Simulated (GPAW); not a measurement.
Runs of GPAW 26.7.0 on Sn. It takes space group Im-3m (No. 229, cubic). Conventional cell: a = 3.789 Å, b = 3.789 Å, c = 3.789 Å, α = 90.00°, β = 90.00°, γ = 90.00°. Sn (site symmetry m-3m) is surrounded by 8 Sn at 3.28 Å. This isn't the form of Sn at room conditions, which is tetragonal (white tin).

| task | level | potentials or basis | cell | k mesh | cutoff (eV) | maxiter | convergence | eigensolver | optimizer | fmax | mesh quality | gap on the mesh (eV) | pressure (GPa) | relaxed volume (Å³/atom) |
| --- | --- | --- | --- | --- | --- | --- | --- | --- | --- | --- | --- | --- | --- | --- |
| single point | PBEsol | PAW data sets generated in the run's folder for this functional, pw | as given | 8 × 8 × 8 | 500 | 120 | default | - | - | - | not flagged | none | (b) | - |
| relaxation of cell and atoms | BLYP | PAW data sets generated in the run's folder for this functional, pw | relaxed | 10 × 10 × 10 | 600 | 150 | density=1e-05 forces=0.0001 | davidson | BFGS | 0.02 eV/Å | not flagged | none | 0.0 | 30.64 |
| relaxation of cell and atoms | PBEsol | PAW data sets generated in the run's folder for this functional, pw | relaxed | 10 × 10 × 10 | 600 | 150 | density=1e-05 forces=0.0001 | - | BFGS | 0.02 eV/Å | not flagged | none | 0.0 | 25.85 |
| relaxation of cell and atoms | revPBE | the program's PAW data sets (release 1.2.1) made for this functional, pw | relaxed | 10 × 10 × 10 | 600 | 150 | density=1e-05 forces=0.0001 | - | BFGS | 0.02 eV/Å | not flagged | none | 0.0 | (c) |
| relaxation of cell and atoms | LDA | the program's PAW data sets (release 1.2.1) made for this functional, pw | relaxed | 7 × 7 × 7 | 600 | 150 | density=1e-05 forces=0.0001 | - | BFGS | 0.02 eV/Å | not flagged | none | 0.0 | 25.56 |
| band structure | LDA | the program's PAW data sets (release 1.2.1) made for this functional, pw | as given | 7 × 7 × 7 | 600 | 150 | - | - | - | - | not flagged | - | -3.4 | - |
| relaxation of cell and atoms | PBE | GPAW PAW data sets (gpaw-data 1.2.1), pw | relaxed | 10 × 10 × 10 | 600 | 150 | density=1e-05 forces=0.0001 | - | BFGS | 0.02 eV/Å | not flagged | none | 0.0 | (a) |
| relaxation of cell and atoms | RPBE | the program's PAW data sets (release 1.2.1) made for this functional, pw | relaxed | 10 × 10 × 10 | 600 | 150 | density=1e-05 forces=0.0001 | - | BFGS | 0.02 eV/Å | not flagged | none | 0.1 | 28.27 |
| relaxation of cell and atoms | LDA | the program's PAW data sets (release 1.2.1) made for this functional, pw | relaxed | 10 × 10 × 10 | 600 | 150 | density=1e-05 forces=0.0001 | - | BFGS | 0.02 eV/Å | not flagged | none | 0.0 | 25.21 |
| G0W0 quasiparticle levels | PBEsol | PAW data sets generated in the run's folder for this functional, pw | as given | 5 × 5 × 5 | 500 | 150 | - | - | - | - | coarse | none | - | - |

Alike in all rows: no spin polarisation; smearing fermi-dirac 0.05 eV.

Fill in the values left out.

(a) 27.44; (b) -2.5; (c) 28.04.

Caveats: some runs use coarse meshes; the real-space grid changes only in steps as the cell moves (some runs); the cutoff is short for stress and forces, so pressures can be off by a GPa or more (some runs); spin-orbit coupling is left out, which moves the levels of the heavy elements (some runs); G0W0 is unreliable with partly filled bands (some runs); the long-wavelength limit can be off by a per cent or two (some runs).

A k mesh can miss the band edges, and the runs leave out spin-orbit coupling on Sn.

A gap of «none» marks a metal or a gap under the smearing width.

Cost: 10 timed runs behind this took 6.7 s to 5.1 min of wall time each (median 22 s), on one thread of Arm Neoverse V2 or Intel Xeon 6975P-C (Granite Rapids). Among them: PBEsol single point, 6.7 s; LDA band structure, 13 s; LDA cell relaxation (2 runs), 13 to 27 s each; revPBE cell relaxation, 22 s; PBEsol cell relaxation, 29 s; BLYP cell relaxation, 30 s. This isn't a like-for-like benchmark. The hosts were shared with other jobs, which can slow a run.
